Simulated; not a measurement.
InBi2S4Cl (C2/m) from a database structure, relaxed with r2SCAN+rVV10. The symmetry is C2/m (No. 12, monoclinic); conventional cell a = 12.381 Å, b = 3.907 Å, c = 8.469 Å, β = 115.0°, 23.21 Å³ an atom. Around In lie 6 S at 2.59–2.65 Å; around Bi lie 6 S at 2.68–3.25 Å and 2 Cl at 3.12 Å; around S lie 1 In at 2.59 Å and 3 Bi at 2.68–3.25 Å; around S lie 2 In at 2.65 Å and 3 Bi at 2.71–3.14 Å; around Cl lie 4 Bi at 3.12 Å.

```cif
data_structure
_symmetry_space_group_name_H-M 'C2/m'
_symmetry_Int_Tables_number 12
_cell_length_a 12.3811
_cell_length_b 3.9075
_cell_length_c 8.4692
_cell_angle_alpha 90.000
_cell_angle_beta 114.994
_cell_angle_gamma 90.000
_cell_volume 371.36
loop_
_atom_site_label
_atom_site_type_symbol
_atom_site_symmetry_multiplicity
_atom_site_Wyckoff_symbol
_atom_site_fract_x
_atom_site_fract_y
_atom_site_fract_z
_atom_site_occupancy
In1 In 2 a 0.00000 0.00000 0.00000 1
Bi1 Bi 4 i 0.79651 0.00000 0.27673 1
S1 S 4 i 0.66224 0.50000 0.31802 1
S2 S 4 i 0.87487 0.50000 0.05482 1
Cl1 Cl 2 d 0.00000 0.50000 0.50000 1
```

The questions ask for values computed with an electronic-structure code on this geometry. Non-magnetic throughout; all numbers are computed.

Given (8×8×4 mesh): With r2SCAN the valence top lies at D₂–A (0.52 of the way from D₂) and the conduction bottom at k = (0.180, 0.180, -0.398), 1.95 eV higher; the smallest vertical gap, at k = (0.180, 0.180, -0.398), is 2.02 eV.

Task: What does PBE+SOC give for the gap (8×8×4 mesh)?

Result: The PBE+SOC gap is indirect, 1.40 eV (D₂–A (0.52 of the way from D₂) to k = (0.180, 0.180, -0.398)), below the direct gap of 1.47 eV at k = (0.180, 0.180, -0.398). The gap differs by -0.55 eV from r2SCAN's.

Task: Estimate the gap with HSE06 on 4×4×2.

Result: HSE06 gives an indirect gap of 2.34 eV, from Γ to k = (0.180, 0.180, -0.398); the least direct gap is 2.41 eV at k = (0.180, 0.180, -0.398). The gap differs by +0.39 eV from r2SCAN's.

Task: Estimate the gap with PBE0 on 4×4×2.

Result: With PBE0 the valence top lies at Γ and the conduction bottom at k = (0.180, 0.180, -0.398), 2.99 eV higher; the smallest vertical gap, at k = (0.180, 0.180, -0.398), is 3.06 eV. The gap differs by +1.04 eV from r2SCAN's.

Task: What do these levels agree on?

Result: Among these functionals the gap stays indirect.

Only the levels marked +SOC include spin-orbit coupling.

Where an edge lies off the special points, it is a point of the mesh or the k point where a search put PBE's edge or least direct gap, reused for the other functionals, whose own edges may lie a little apart.

Coordinates of k points refer to the reciprocal vectors of the primitive cell of the runs.

The meshes of the hybrids are coarse, so their gaps aren't converged to the digits shown.

PBE's own run along the path (1.66 eV) came before the search for the edges and missed one, so it isn't listed.

Time and hardware: 7 timed runs behind this (inputs of 8 atoms) needed 21 s to 3.3 min of wall time each (median 2.5 min), on 4 threads of Arm Neoverse V1. Of these: PBE band structure, 21 s; r2SCAN single point, 37 s; PBE0 single point, 2.9 min; HSE06 single point, 3.1 min; r2SCAN+rVV10 relaxation, 3.3 min. Launch command: `dft run input.yaml --threads 4 --pin off --max-ram 5529MiB --backend cpu --events-out ev --progress --plain --runs-dir out`. The times give a sense of scale, and aren't a controlled comparison. The hosts were shared, and the program was a development build.
